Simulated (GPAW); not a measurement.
The system is SiNi3.

```
CELL_PARAMETERS angstrom
3.54200 0.00000 0.00000
0.00000 3.54200 0.00000
0.00000 0.00000 3.54200
ATOMIC_POSITIONS crystal
Ni 0.50000 0.50000 0.00000
Ni 0.50000 0.00000 0.50000
Ni 0.00000 0.50000 0.50000
Si 0.00000 0.00000 0.00000
```

| Item | Value |
| --- | --- |
| Program | GPAW 26.7.0 |
| Task | relaxation of cell and atoms |
| Functional | PBEsol |
| Potentials or basis | PAW data sets generated in the run's folder for this functional |
| Cutoff | 600 eV |
| Basis | pw |
| k mesh | 6 × 6 × 6 |
| Occupations | fermi-dirac, width 0.05 eV |
| Spin | collinear spin, ferromagnetic start |
| Starting moments | [1.0, 1.0, 1.0, 0.0] μB |

At the start: pressure -12.0 GPa; volume 11.11 Å³/atom.

Problem. Where does the relaxation end?

Solution. Over 4 steps the energy falls by 24.1 meV/atom and the volume is 10.50 Å³/atom (-5.5 %); space group Pm-3m (No. 221, to 0.05 Å); moment 0.00 μB per cell.

The path:
```csv
step,energy change (eV),largest force (eV/Å),pressure (GPa),volume (Å³)
1,0.0000,0.0000,-11.96,44.44
2,-0.0274,0.0000,-10.30,44.04
3,-0.0957,0.0000,0.98,41.82
4,-0.0963,0.0000,-0.06,42.00
```

Final structure:
```
Ni Si
1.0
     3.47611    0.00000    0.00000
     0.00000    3.47611    0.00000
     0.00000    0.00000    3.47611
Ni Si
3 1
Direct
  0.50000 0.50000 0.00000
  0.50000 0.00000 0.50000
  0.00000 0.50000 0.50000
  0.00000 0.00000 0.00000
```

Caveat: each step starts from the last one's moments, so a moment once lost doesn't come back; the stock nickel data set gives pressures a few GPa off other programs; the real-space grid changes only in steps as the cell moves.

Time and hardware: the PBEsol cell relaxation behind this (4 atoms in its input) took 3.4 min on one thread of Arm Neoverse V1. The host was shared with other jobs.
